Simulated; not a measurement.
## NaInO$_{2}$: distorted cells

These are results of DFT PBE, scalar-relativistic, plane waves, PAW, not measurements.

Cutoff 420 eV; k points 12×12×12 on the computed 4-atom cell (Γ-centred); Gaussian smearing, width 0.02 eV; no spin polarisation.

Reference cell:

```xyz
4
Lattice="1.6229 0.9370 5.4261 -1.6229 0.9370 5.4261 0.0000 -1.8739 5.4261" Properties=species:S:1:pos:R:3 pbc="T T T"
Na    0.0000    0.0000    8.1392
In    0.0000    0.0000    0.0000
O     0.0000    0.0000   12.0207
O     0.0000    0.0000    4.2577
```

Each variant moves atoms of this cell by the vectors given, if any (Å), and then applies a symmetric strain (tensor components, Cartesian axes). The reference cell isn't relaxed at this level. Energies are per atom at zero smearing, counted from the lowest variant. Pressure is positive in compression.

1. strain (xx yy zz yz xz xy, %) -3.30 -3.30 -4.80 0.00 0.00 0.00; moves: O3 (0.000, 0.000, -0.212); O4 (0.000, 0.000, 0.212)
2. strain (xx yy zz yz xz xy, %) -2.09 -2.09 6.91 0.00 0.00 0.00; moves: O3 (0.000, 0.000, 0.141); O4 (0.000, 0.000, -0.141)
3. strain (xx yy zz yz xz xy, %) 6.31 6.31 -2.69 0.00 0.00 0.00; moves: O3 (0.000, 0.000, -0.042); O4 (0.000, 0.000, 0.042)
4. strain (xx yy zz yz xz xy, %) 1.14 0.49 1.03 -0.27 0.08 0.50; moves: Na1 (-0.001, 0.066, -0.198); In2 (0.031, 0.064, 0.118); O3 (0.018, -0.005, 0.094); O4 (-0.048, -0.125, -0.014)
5. strain (xx yy zz yz xz xy, %) -0.72 -0.72 5.28 0.00 0.00 0.00; moves: O3 (0.000, 0.000, -0.354); O4 (0.000, 0.000, 0.354)
6. strain (xx yy zz yz xz xy, %) 2.12 2.12 5.12 0.00 0.00 0.00; moves: O3 (0.000, 0.000, 0.085); O4 (0.000, 0.000, -0.085)
7. strain (xx yy zz yz xz xy, %) -3.10 -3.08 -1.59 -0.01 0.01 0.02; moves: Na1 (-0.280, 0.162, 0.119); In2 (0.083, -0.048, -0.007); O3 (0.116, -0.067, 0.155); O4 (0.082, -0.047, -0.267)
8. strain (xx yy zz yz xz xy, %) -2.45 -2.45 -0.95 0.00 0.00 0.00; moves: O3 (0.000, 0.000, -0.141); O4 (0.000, 0.000, 0.141)

**Question.** Order the variants by energy, lowest first.

**Answer.** 3 (0.0 meV/atom), 6 (4.5 meV/atom), 4 (52.6 meV/atom), 2 (60.6 meV/atom), 8 (131.1 meV/atom), 7 (284.0 meV/atom), 1 (398.8 meV/atom), 5 (422.3 meV/atom).

**Question.** Order them by pressure, highest first.

**Answer.** 1 (45.53 GPa), 5 (28.22 GPa), 8 (25.46 GPa), 7 (15.19 GPa), 4 (2.29 GPa), 2 (-2.46 GPa), 3 (-5.70 GPa), 6 (-7.74 GPa).

Timing: 8 timed runs behind this (PBE single point; inputs of 4 atoms) took 3.3 to 24 s of wall time each (median 4.5 s), on one thread (processor not recorded). Launch command: `dft run input.yaml --threads 1 --pin off --max-ram 1331MiB --backend cpu --events-out ev --progress --plain --runs-dir out`. The program was a development build.
